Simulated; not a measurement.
**NaSnN: further runs on the relaxed cell**

Aim: for NaSnN, relax it again with other functionals.

Computed with an electronic-structure code (DFT PBE, scalar-relativistic, plane waves, PAW, unless a step's input says otherwise).

### Step 1. Starting point

Symmetry: P6_3mc, No. 186, hexagonal system. The conventional cell has a = 3.367 Å, b = 3.367 Å, c = 11.015 Å, α = 90.00°, β = 90.00°, γ = 120.00°. Na (site symmetry 3m) has 3 N at 2.52 Å as nearest neighbours. Around Sn (site symmetry 3m) lie 3 N at 2.23 Å. Around N (site symmetry 3m) lie 3 Sn at 2.23 Å and 3 Na at 2.52 Å.

Structure file:

```
CELL_PARAMETERS angstrom
3.36652 0.00000 0.00000
-1.68326 2.91549 0.00000
0.00000 0.00000 11.01542
ATOMIC_POSITIONS crystal
Na 0.33333 0.66667 0.24432
Na 0.66667 0.33333 0.74432
Sn 0.00000 0.00000 0.00094
Sn 0.00000 0.00000 0.50094
N 0.66667 0.33333 0.09938
N 0.33333 0.66667 0.59938
```

It is the result of an earlier relaxation at this level (volume 18.02 Å³/atom; gap on the mesh: 0.94 eV).

### Step 2. The cell under LDA

Contents of input.yaml:

```yaml
crystal:
  lattice:
    - [3.3665174564, 0.0, 0.0]
    - [-1.6832587282, 2.9154896395, 0.0]
    - [0.0, 0.0, 11.0154222987]
  atoms:
    - { symbol: Na, position: [0.3333333333, 0.6666666667, 0.2443177353] }
    - { symbol: Na, position: [0.6666666667, 0.3333333333, 0.7443177353] }
    - { symbol: Sn, position: [0.0, 0.0, 0.0009431065] }
    - { symbol: Sn, position: [0.0, 0.0, 0.5009431065] }
    - { symbol: "N", position: [0.6666666667, 0.3333333333, 0.0993791582] }
    - { symbol: "N", position: [0.3333333333, 0.6666666667, 0.5993791582] }
basis:
  ecutwfc: 420
kpoints:
  mp_grid: { grid: [9, 9, 4] }
hamiltonian:
  xc: lda
scf:
  occupations: { method: gaussian, width: 0.02 }
output:
  forces: true
  stress: true
  eigenvalues: true
relax:
  adjacent_minimum: "off"
  f_tol: 0.005
  max_steps: 50
  cell: { stress_tol: 0.05 }
```

Started as:

```sh
$ dft run input.yaml --threads 1 --pin off --max-ram 2560MiB --backend cpu --events-out ev --progress --plain --runs-dir out
```

Log:

```text
Warning: RAYON_NUM_THREADS=1 ignored (pool sized by the plan → 1); use --threads N
Engine: dft, aarch64-unknown-linux-gnu
Pseudopotentials: kind: paw
Pseudopotential: Na, paw, valence charge 9, recommended cutoff 420 eV (normal), Na.paw
Pseudopotential: Sn, paw, valence charge 14, recommended cutoff 420 eV (normal), Sn.paw
Pseudopotential: N, paw, valence charge 5, recommended cutoff 420 eV (normal), N.paw
Functional definition: SPW92
  exchange = slater_x
  correlation = pw_c
Crystal: 6 atoms, lattice volume = 108.117 Å³
Basis set: ecut = 420 eV, 2149 PW (Γ)
Bands: 34, of which v1, the nominal top of the filled ones, is band 28 counted from 1 (27 counted from 0)
Symmetry: 12 space group operations
Space group: P63mc (ITA 186), of the structure as read, at distance tolerance 4.8e-5 Å
k-points: 36 of 324 (time reversal used)
Non-local potential: Na, projectors of the file, l = 0: 3, l = 1: 2, l = 2: 1
Non-local potential: Sn, projectors of the file, l = 0: 2, l = 1: 2, l = 2: 2, l = 3: 2
Non-local potential: N, projectors of the file, l = 0: 2, l = 1: 2, l = 2: 1
PAW form: soft (Blöchl's): semilocal exchange-correlation on the pseudo side does not see the compensation charge
PAW frozen core: Na, regenerated for the run's functional, and the local potential with it (the file was generated under x = pbe(κ = 0.804, μ = 0.2195149727645171), c = pbe(β = 0.06672455060314922))
PAW frozen core: Sn, regenerated for the run's functional, and the local potential with it (the file was generated under x = pbe(κ = 0.804, μ = 0.2195149727645171), c = pbe(β = 0.06672455060314922))
PAW frozen core: N, regenerated for the run's functional, and the local potential with it (the file was generated under x = pbe(κ = 0.804, μ = 0.2195149727645171), c = pbe(β = 0.06672455060314922))
PAW one-centre angular grid: Na, 110 points (default); XC on 64 Gauss nodes
PAW one-centre angular grid: Sn, 590 points (default); XC on 64 Gauss nodes
PAW one-centre angular grid: N, 110 points (default); XC on 64 Gauss nodes
Initial density: superposition of atomic densities (neutral atoms: chi_scale 0, normalization atom), corrected by the library's trained network
Initial wavefunctions: pseudopotential atomic-orbital guess
Functional: x = slater, c = lda
SCF iter   1: F=—  HF=-15440.972343 eV  |F-HF|=—  |Δ(HF+E_count)|=         —  Δρ=1.33e-2  dr2=2.02e-1  ethr=1.77e-3  ⟨swp⟩=6.6  Hψ=5562  notcnv=0  defer=1
preconditioner: auto → Resta (q_TF=auto, 2.445 Å⁻¹)  ε∞=2.8  [insulator: Δε(μ)=0.814 eV  Ē_g=19.355 eV  σ=0.020 eV  W_gap=1.00  n_scr=38 (ndim 8)  ℏωp=25.8 eV  f_vac=0.018  D(μ)=0.00/eV (n_scr^D=0)  ε∞_Penn≈2.8]
SCF iter   2: F=—  HF=-15440.932036 eV  |F-HF|=—  |Δ(HF+E_count)|=   4.03e-2  Δρ=6.44e-3  dr2=4.44e-2  ethr=3.61e-4  ⟨swp⟩=2.1  Hψ=1970  notcnv=0  defer=69
SCF iter   3: F=—  HF=-15440.923131 eV  |F-HF|=—  |Δ(HF+E_count)|=   8.90e-3  Δρ=2.15e-3  dr2=3.37e-3  ethr=7.93e-5  ⟨swp⟩=2.0  Hψ=1598  notcnv=0  defer=69
SCF iter   4: F=—  HF=-15440.922247 eV  |F-HF|=—  |Δ(HF+E_count)|=   8.84e-4  Δρ=5.66e-4  dr2=2.78e-4  ethr=6.01e-6  ⟨swp⟩=2.8  Hψ=2144  notcnv=0  defer=69
SCF iter   5: F=—  HF=-15440.922198 eV  |F-HF|=—  |Δ(HF+E_count)|=   4.92e-5  Δρ=7.09e-5  dr2=9.32e-6  ethr=4.97e-7  ⟨swp⟩=1.9  Hψ=1373  notcnv=0  defer=69
SCF iter   6: F=—  HF=-15440.922191 eV  |F-HF|=—  |Δ(HF+E_count)|=   6.91e-6  Δρ=2.58e-5  dr2=6.88e-7  ethr=1.66e-8  ⟨swp⟩=3.0  Hψ=2093  notcnv=0  defer=69
SCF iter   7: F=-15440.922191 eV  HF=-15440.922191 eV  |F-HF|=3.18e-9  |Δ(HF+E_count)|=   3.24e-8  Δρ=4.60e-6  dr2=1.92e-8  ethr=1.79e-10  ⟨swp⟩=10.1  Hψ=5489  notcnv=0
SCF 1 converged in 7 iterations: F = -15440.922191 eV  dr2 = 1.92e-8
relax step   1: F+E_penalty+E_count = -15440.92219088 eV  Δ(F+E_penalty+E_count) = +0.000e0 eV  max|allowed force component| = 4.577e-1 eV/Å  Δτ_max = 0.0000 Å  P = -5.069 GPa  Ω = 108.117 Å³  (7 SCF iters, dr2 threshold 1.00e-7 eV, accepted)
Crystal: 6 atoms, lattice volume = 95.992 Å³
Basis set: ecut = 420 eV, 1907 PW (Γ)
Initial density: handed on by an earlier stage of this run
Initial wavefunctions: those handed on with the density
iter 1 solved again at ethr=2.01e-4 eV; its pass at ethr=3.10e-3 eV (dr2=1.12e-1 eV) is discarded
SCF iter   1: F=—  HF=-15441.040476 eV  |F-HF|=—  |Δ(HF+E_count)|=         —  Δρ=9.39e-3  dr2=1.19e-1  ethr=2.01e-4  ⟨swp⟩=1.6  Hψ=6335  notcnv=0
preconditioner: auto → Resta (q_TF=auto, 2.494 Å⁻¹)  ε∞=2.9  [insulator: Δε(μ)=1.510 eV  Ē_g=19.812 eV  σ=0.020 eV  W_gap=1.00  n_scr=26 (ndim 8)  ℏωp=27.3 eV  f_vac=0.000  D(μ)=0.00/eV (n_scr^D=0)  ε∞_Penn≈2.9]
SCF iter   2: F=—  HF=-15441.004768 eV  |F-HF|=—  |Δ(HF+E_count)|=   3.57e-2  Δρ=4.41e-3  dr2=2.60e-2  ethr=2.01e-4  ⟨swp⟩=2.2  Hψ=1692  notcnv=0
SCF iter   3: F=—  HF=-15440.995062 eV  |F-HF|=—  |Δ(HF+E_count)|=   9.71e-3  Δρ=6.37e-4  dr2=6.83e-4  ethr=4.65e-5  ⟨swp⟩=3.0  Hψ=1839  notcnv=0
SCF iter   4: F=—  HF=-15440.994920 eV  |F-HF|=—  |Δ(HF+E_count)|=   1.41e-4  Δρ=1.88e-4  dr2=2.22e-5  ethr=1.22e-6  ⟨swp⟩=2.0  Hψ=2150  notcnv=0
SCF iter   5: F=—  HF=-15440.994920 eV  |F-HF|=—  |Δ(HF+E_count)|=   9.20e-7  Δρ=4.38e-5  dr2=1.75e-6  ethr=3.96e-8  ⟨swp⟩=2.0  Hψ=1971  notcnv=0
SCF iter   6: F=-15440.994919 eV  HF=-15440.994919 eV  |F-HF|=8.95e-9  |Δ(HF+E_count)|=   1.03e-7  Δρ=9.57e-6  dr2=6.88e-8  ethr=1.07e-9  ⟨swp⟩=7.1  Hψ=4918  notcnv=0
SCF 2 converged in 6 iterations: F = -15440.994919 eV  dr2 = 6.88e-8
relax step   2: F+E_penalty+E_count = -15440.99491944 eV  Δ(F+E_penalty+E_count) = -7.273e-2 eV  max|allowed force component| = 6.636e-1 eV/Å  Δτ_max = 0.0688 Å  P = +1.702 GPa  Ω = 95.992 Å³  energy of the carried Pulay correction = +2.301e-2 eV  (6 SCF iters, dr2 threshold 6.00e-7 eV, accepted)
Crystal: 6 atoms, lattice volume = 100.687 Å³
Basis set: ecut = 420 eV, 1979 PW (Γ)
iter 1 solved again at ethr=1.07e-4 eV; its pass at ethr=3.10e-3 eV (dr2=5.98e-2 eV) is discarded
SCF iter   1: F=—  HF=-15441.083470 eV  |F-HF|=—  |Δ(HF+E_count)|=         —  Δρ=7.65e-3  dr2=6.05e-2  ethr=1.07e-4  ⟨swp⟩=1.5  Hψ=6337  notcnv=0
preconditioner: auto → Resta (q_TF=auto, 2.474 Å⁻¹)  ε∞=2.8  [insulator: Δε(μ)=1.195 eV  Ē_g=19.788 eV  σ=0.020 eV  W_gap=1.00  n_scr=26 (ndim 8)  ℏωp=26.7 eV  f_vac=0.004  D(μ)=0.00/eV (n_scr^D=0)  ε∞_Penn≈2.8]
SCF iter   2: F=—  HF=-15441.067273 eV  |F-HF|=—  |Δ(HF+E_count)|=   1.62e-2  Δρ=3.75e-3  dr2=1.51e-2  ethr=1.07e-4  ⟨swp⟩=2.0  Hψ=1462  notcnv=0
SCF iter   3: F=—  HF=-15441.061835 eV  |F-HF|=—  |Δ(HF+E_count)|=   5.44e-3  Δρ=3.40e-4  dr2=1.36e-4  ethr=2.70e-5  ⟨swp⟩=2.6  Hψ=2417  notcnv=0
SCF iter   4: F=—  HF=-15441.061789 eV  |F-HF|=—  |Δ(HF+E_count)|=   4.55e-5  Δρ=1.10e-4  dr2=9.73e-6  ethr=2.42e-7  ⟨swp⟩=2.0  Hψ=1930  notcnv=0
SCF iter   5: F=—  HF=-15441.061790 eV  |F-HF|=—  |Δ(HF+E_count)|=   5.16e-7  Δρ=2.64e-5  dr2=6.26e-7  ethr=1.74e-8  ⟨swp⟩=2.8  Hψ=2170  notcnv=0
SCF iter   6: F=-15441.061790 eV  HF=-15441.061790 eV  |F-HF|=8.48e-10  |Δ(HF+E_count)|=   5.14e-8  Δρ=4.64e-6  dr2=2.15e-8  ethr=1.07e-9  ⟨swp⟩=6.8  Hψ=4781  notcnv=0
SCF 3 converged in 6 iterations: F = -15441.061790 eV  dr2 = 2.15e-8
relax step   3: F+E_penalty+E_count = -15441.06178996 eV  Δ(F+E_penalty+E_count) = -6.687e-2 eV  max|allowed force component| = 1.222e-1 eV/Å  Δτ_max = 0.0737 Å  P = -0.122 GPa  Ω = 100.687 Å³  energy of the carried Pulay correction = +1.378e-2 eV  (6 SCF iters, dr2 threshold 6.00e-7 eV, accepted)
[... 12 lines left out ...]
relax step   4: F+E_penalty+E_count = -15441.06424851 eV  Δ(F+E_penalty+E_count) = -2.459e-3 eV  max|allowed force component| = 3.318e-2 eV/Å  Δτ_max = 0.0077 Å  P = -0.005 GPa  Ω = 100.192 Å³  energy of the carried Pulay correction = +1.473e-2 eV  (6 SCF iters, dr2 threshold 6.00e-7 eV, accepted)
[... 12 lines left out ...]
relax step   5: F+E_penalty+E_count = -15441.06450478 eV  Δ(F+E_penalty+E_count) = -2.563e-4 eV  max|allowed force component| = 7.003e-3 eV/Å  Δτ_max = 0.0021 Å  P = +0.002 GPa  Ω = 100.121 Å³  energy of the carried Pulay correction = +1.487e-2 eV  (6 SCF iters, dr2 threshold 6.88e-8 eV, accepted)
[... 12 lines left out ...]
relax step   6: F+E_penalty+E_count = -15441.06455172 eV  Δ(F+E_penalty+E_count) = -4.695e-5 eV  max|allowed force component| = 4.697e-3 eV/Å  Δτ_max = 0.0009 Å  P = +0.013 GPa  Ω = 100.099 Å³  energy of the carried Pulay correction = +1.492e-2 eV  (6 SCF iters, dr2 threshold 3.07e-9 eV, accepted)
[... 10 lines left out ...]
relax step   7: F+E_penalty+E_count = -15441.05308551 eV  Δ(F+E_penalty+E_count) = +1.147e-2 eV  max|allowed force component| = 6.124e-3 eV/Å  Δτ_max = 0.0000 Å  P = -0.122 GPa  Ω = 100.099 Å³  stress off target by 1.27e-1 GPa  SCF on the basis re-selected at this cell (its energy is not comparable with the rows above)  (6 SCF iters)
[... 13 lines left out ...]
relax step   8: F+E_penalty+E_count = -15441.05359913 eV  Δ(F+E_penalty+E_count) = -5.136e-4 eV  max|allowed force component| = 2.948e-3 eV/Å  Δτ_max = 0.0011 Å  P = +0.009 GPa  Ω = 99.886 Å³  energy of the carried Pulay correction = +4.236e-4 eV  (6 SCF iters, dr2 threshold 4.03e-8 eV, accepted)
iter 1 solved again at ethr=5.49e-8 eV; its pass at ethr=3.10e-3 eV (dr2=3.08e-5 eV) is discarded
SCF iter   1: F=—  HF=-15441.053188 eV  |F-HF|=—  |Δ(HF+E_count)|=         —  Δρ=9.71e-6  dr2=1.87e-8  ethr=5.49e-8  ⟨swp⟩=3.9  Hψ=9041  notcnv=0
preconditioner: auto → Resta (q_TF=auto, 2.477 Å⁻¹)  ε∞=2.8  [insulator: Δε(μ)=1.233 eV  Ē_g=19.756 eV  σ=0.020 eV  W_gap=1.00  n_scr=26 (ndim 8)  ℏωp=26.8 eV  f_vac=0.003  D(μ)=0.00/eV (n_scr^D=0)  ε∞_Penn≈2.8]
SCF iter   2: F=—  HF=-15441.053188 eV  |F-HF|=—  |Δ(HF+E_count)|=   1.03e-7  Δρ=4.60e-6  dr2=2.62e-9  ethr=3.35e-11  ⟨swp⟩=2.9  Hψ=2296  notcnv=0
SCF iter   3: F=—  HF=-15441.053188 eV  |F-HF|=—  |Δ(HF+E_count)|=   1.92e-9  Δρ=9.29e-7  dr2=1.11e-10  ethr=4.67e-12  ⟨swp⟩=2.0  Hψ=1579  notcnv=0
iter 4 did not close the SCF: its close was put off for the readings that it lacked (scf_convergence_deferred on its scf_iter line)
SCF iter   4: F=-15441.053188 eV  HF=-15441.053188 eV  |F-HF|=0.00e0  |Δ(HF+E_count)|=  9.82e-11  Δρ=7.33e-8  dr2=2.55e-12  ethr=1.00e-12  ⟨swp⟩=1.0  Hψ=1224  notcnv=0
iter 5 did not close the SCF: its close was put off for the readings that it lacked (scf_convergence_deferred on its scf_iter line)
SCF iter   5: F=-15441.053188 eV  HF=-15441.053188 eV  |F-HF|=3.64e-12  |Δ(HF+E_count)|=    0.00e0  Δρ=1.45e-8  dr2=1.43e-13  ethr=1.00e-12  ⟨swp⟩=1.0  Hψ=1224  notcnv=0
iter 6 did not close the SCF: its close was put off for the readings that it lacked (scf_convergence_deferred on its scf_iter line)
SCF iter   6: F=-15441.053188 eV  HF=-15441.053188 eV  |F-HF|=7.28e-12  |Δ(HF+E_count)|=  3.64e-12  Δρ=3.14e-9  dr2=1.03e-14  ethr=1.00e-12  ⟨swp⟩=1.0  Hψ=1224  notcnv=0
iter 7 did not close the SCF: its close was put off for the readings that it lacked (scf_convergence_deferred on its scf_iter line)
SCF iter   7: F=-15441.053188 eV  HF=-15441.053188 eV  |F-HF|=7.28e-12  |Δ(HF+E_count)|=  7.28e-12  Δρ=6.00e-10  dr2=3.18e-16  ethr=1.00e-12  ⟨swp⟩=1.0  Hψ=1224  notcnv=0
SCF iter   8: F=-15441.053188 eV  HF=-15441.053188 eV  |F-HF|=3.64e-12  |Δ(HF+E_count)|=  7.28e-12  Δρ=1.95e-10  dr2=4.54e-17  ethr=1.00e-12  ⟨swp⟩=1.1  Hψ=2609  notcnv=0
SCF 9 converged in 8 iterations: F = -15441.053188 eV  dr2 = 4.54e-17
relax step   9: F+E_penalty+E_count = -15441.05318777 eV  Δ(F+E_penalty+E_count) = +4.114e-4 eV  max|allowed force component| = 2.965e-3 eV/Å  Δτ_max = 0.0000 Å  P = +0.005 GPa  Ω = 99.886 Å³  stress off target by 1.57e-2 GPa  SCF on the basis re-selected at this cell (its energy is not comparable with the rows above)  (8 SCF iters)
basis re-selected at this cell: Δ(F+E_penalty+E_count) = +4.114e-4 eV, ΔP = -0.003 GPa vs the last step (what re-selecting the basis moved, of the pressure what is left beyond the Pulay correction that the steps carried, after the strain that the cell walked since its last selection, with what the two solves' SCF thresholds leave and, on support functions, any second-order correction that the steps lacked; it is no measure of the basis error at this ecutwfc). This SCF's stress stands 1.57e-2 GPa from its target on what of the cell is left free (relax.cell.stress_tol is 5.00e-2 GPa) and its largest allowed force component is 2.96e-3 eV/Å (relax.f_tol is 5.00e-3 eV/Å): within both
SCF converged after 8 iterations
Free energy (F): -15441.053188 eV
Harris-Foulkes:  -15441.053188 eV  (|F-HF|=3.64e-12)
Internal energy: -15441.053188 eV  (E = F + TS)
E sigma→0 (E₀):  -15441.053188 eV
Fermi energy:    8.528748 eV
--- Per-component energies (eV) ---
  E_band       = -544.404182
  E_kinetic    = 879.392819
  E_local      = -4648.543813  (includes V_loc(G=0)·N_el)
  E_nonlocal   = 273.468127
  E_hartree    = 2119.099502
  E_xc         = -953.795241
  E_vxc        = -449.552629  (∫ρ·V_xc dr)
  E_paw        = -8719.043976  (= ΣΔE_a)
  E_vpaw       = -837.367834  (= ΣTr[D̂ρ^β])
  E_aug_tail   = 0.000144  (compensation charges beyond the density's cutoff)
  E_ewald      = -4392.922414
  E_core_change = 1.291665  (= ΣΔE_core)
  E_smearing   = -0.000000  (= −TS)
  E_closure    = 0.000000  (closes the sum)
  Σ components = -15441.053188   (vs F -15441.053188, Δ=0.00e0)
--- Forces (eV/Å), atoms counted from 1 ---
  atom   1  Na     0.00000000    -0.00000000     0.00217031
  atom   2  Na     0.00000000     0.00000000     0.00217031
  atom   3  Sn     0.00000000     0.00000000    -0.00296374
  atom   4  Sn     0.00000000     0.00000000    -0.00296374
  atom   5  N      0.00000000    -0.00000000     0.00079610
  atom   6  N     -0.00000000     0.00000000     0.00079610
  max |Σ_I F_I| component: 5.36e-6 eV/Å
--- Stress (GPa, compression-positive) ---
        0.015677       0.000000       0.000000
        0.000000       0.015677      -0.000000
       -0.000000       0.000000      -0.014943
  P = ⅓ Tr σ = 0.0055 GPa (0.055 kbar)
--- Band table (eV; the first three rows and the last of 36) ---
  k-point 0: bands = ["-42.5566", "-42.5566", "-15.1120", "-15.1079", "-15.0266", "-15.0266", "-15.0264", "-15.0264", "-12.5786", "-12.5786", "-12.5785", "-12.5785", "-12.4947", "-12.4935", "-12.3681", "-12.3681", "-12.3679", "-12.3679", "-6.8229", "-6.7687", "1.2092", "1.7819", "5.8070", "7.0927", "7.0927", "7.1018", "7.1018", "7.6090", "9.1453", "10.5895", "13.4165", "13.8669", "16.2329", "16.2329"]
  k-point 1: bands = ["-42.5566", "-42.5566", "-15.1114", "-15.1085", "-15.0266", "-15.0266", "-15.0264", "-15.0264", "-12.5786", "-12.5786", "-12.5785", "-12.5785", "-12.4945", "-12.4937", "-12.3681", "-12.3681", "-12.3679", "-12.3679", "-6.8151", "-6.7767", "1.2816", "1.6835", "6.0212", "7.0941", "7.0941", "7.1004", "7.1004", "7.2292", "9.4782", "10.4342", "13.4889", "13.8057", "16.2375", "16.2375"]
  k-point 2: bands = ["-42.5566", "-42.5566", "-15.1099", "-15.1099", "-15.0265", "-15.0265", "-15.0265", "-15.0265", "-12.5786", "-12.5786", "-12.5786", "-12.5786", "-12.4941", "-12.4941", "-12.3680", "-12.3680", "-12.3680", "-12.3680", "-6.7960", "-6.7960", "1.4701", "1.4701", "6.5666", "6.5666", "7.0969", "7.0969", "7.0969", "7.0969", "10.0205", "10.0205", "13.6527", "13.6527", "16.2486", "16.2486"]
  k-point 35: bands = ["-42.5472", "-42.5472", "-15.1088", "-15.1088", "-15.1011", "-15.1011", "-15.0786", "-15.0786", "-12.6695", "-12.6695", "-12.4716", "-12.4716", "-12.4434", "-12.4434", "-12.4293", "-12.4293", "-12.3285", "-12.3285", "-4.4630", "-4.4630", "1.4227", "1.4227", "3.4760", "3.4760", "5.5670", "5.5670", "7.6545", "7.6545", "10.2808", "10.2808", "11.8768", "11.8768", "13.9770", "13.9770"]
--- Relaxed structure (7 steps of the walk, 7 accepted, 2 SCFs on fresh bases) ---
  F+E_penalty+E_count = -15441.05318777 eV   max|allowed force component| = 2.965e-3 eV/Å   (the final SCF, on the basis selected at the relaxed cell)
  cell:  # Å, volume = 99.8864 Å³
    - [3.287048428229989, 0.0, 4.016139255443622e-255]
    - [-1.6435242141149946, 2.8466674423168805, -1.571542811736527e-34]
    - [1.3141019015123218e-254, -5.937667380857293e-34, 10.674897154457312]
  atoms:
    - { symbol: Na, position: [0.3333333333333333, 0.6666666666666666, 0.24433851533812545] }
    - { symbol: Na, position: [0.6666666666666666, 0.3333333333333333, 0.7443385153381255] }
    - { symbol: Sn, position: [-5.692043000030043e-34, -1.4679675972284704e-34, 6.978955446458092e-5] }
    - { symbol: Sn, position: [1.8925485766658276e-34, 7.33983798614235e-35, 0.5000697895544646] }
    - { symbol: N, position: [0.6666666666666666, 0.3333333333333333, 0.10023169510740998] }
    - { symbol: N, position: [0.3333333333333333, 0.6666666666666666, 0.6002316951074098] }
```

It took 91 s on 1 thread of Arm Neoverse V2, shared host; peak memory 0.39 GiB.

The steps of the relaxation:

```csv
step,energy from step 1 (eV/cell),largest force component (eV/Å),pressure (GPa),volume (Å³)
1,0.0000,0.4577,-5.07,108.12
2,-0.0727,0.6636,1.70,95.99
3,-0.1396,0.1222,-0.12,100.69
4,-0.1421,0.0332,-0.01,100.19
5,-0.1423,0.0070,0.00,100.12
6,-0.1424,0.0047,0.01,100.10
7,-0.1309,0.0061,-0.12,100.10
8,-0.1314,0.0029,0.01,99.89
9,-0.1310,0.0030,0.01,99.89
```

Step 1 is the start. Steps 7, 9 each repeat the geometry before them on a plane-wave basis chosen anew, so the energy can jump there without any move.

|  | before | after | change |
| --- | --- | --- | --- |
| a (Å) | 3.367 | 3.287 | -2.4 % |
| b (Å) | 3.367 | 3.287 | -2.4 % |
| c (Å) | 11.015 | 10.675 | -3.1 % |
| volume (Å³/atom) | 18.02 | 16.65 | -7.6 % |
| shortest distance (Å) | 2.226 | 2.178 | -2.1 % |
| space group (0.01 Å) | P6_3mc | P6_3mc | same |

Forces and stress were held to the start's 12 operations: a distortion of lower symmetry was not tested.

(Continued in part 2 of 2.)
